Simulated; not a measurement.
SrAl4 (Strontium Aluminide):

```
Sr Al
1.0
    -2.22120    2.22120    5.54180
     2.22120   -2.22120    5.54180
     2.22120    2.22120   -5.54180
Sr Al
1 4
Direct
  0.00000 0.00000 0.00000
  0.60428 0.60428 0.00000
  0.39572 0.39572 0.00000
  0.25000 0.75000 0.50000
  0.75000 0.25000 0.50000
```

- Program: an electronic-structure code
- Task: relaxation of cell and atoms
- Functional: LDA
- Potentials or basis: built-in PAW
- Cutoff: 420 eV (not typed: the program's choice for these potentials)
- k mesh: 7 × 7 × 7
- Occupations: fermi-dirac, width 0.05 eV
- Spin: no spin polarisation

At the start: volume 21.87 Å³/atom.

Question: Where does the relaxation end?

Answer: It ends after 6 steps and the volume is 21.13 Å³/atom (-3.4 %); space group I4/mmm (No. 139, to 0.05 Å).

Step by step:
| step | energy change (eV) | largest force (eV/Å) | volume (Å³) |
| --- | --- | --- | --- |
| 1 | 0.0000 | 2.5100 | 109.37 |
| 2 | -0.2905 | 0.4505 | 102.43 |
| 3 | -0.3367 | 0.1794 | 105.43 |
| 4 | -0.3395 | 0.0311 | 105.52 |
| 5 | -0.3396 | 0.0008 | 105.64 |
| 6 | -0.3390 | 0.0010 | 105.64 |

Final structure:
```
Sr Al
1.0
    -2.18219    2.18219    5.54615
     2.18219   -2.18219    5.54615
     2.18219    2.18219   -5.54615
Sr Al
1 4
Direct
  0.00000 0.00000 0.00000
  0.61587 0.61587 0.00000
  0.38413 0.38413 0.00000
  0.25000 0.75000 0.50000
  0.75000 0.25000 0.50000
```

Caveat: the plane-wave basis is chosen anew once the cell has moved, so the energies of steps on either side of that aren't comparable; the PAW data sets come from PBE, with cores solved anew for the run's functional, which leaves a small shift of forces and pressure.

Timing: the LDA cell relaxation behind this (5 atoms in its input) took 16 s on 2 threads of Arm Neoverse V1, with a peak memory of 0.4 GiB. Command: `dft run input.yaml --threads 2 --pin off --max-ram 5632MiB --backend cpu --events-out ev --progress --plain --runs-dir out`. The host was shared with other jobs. The program was a development build.
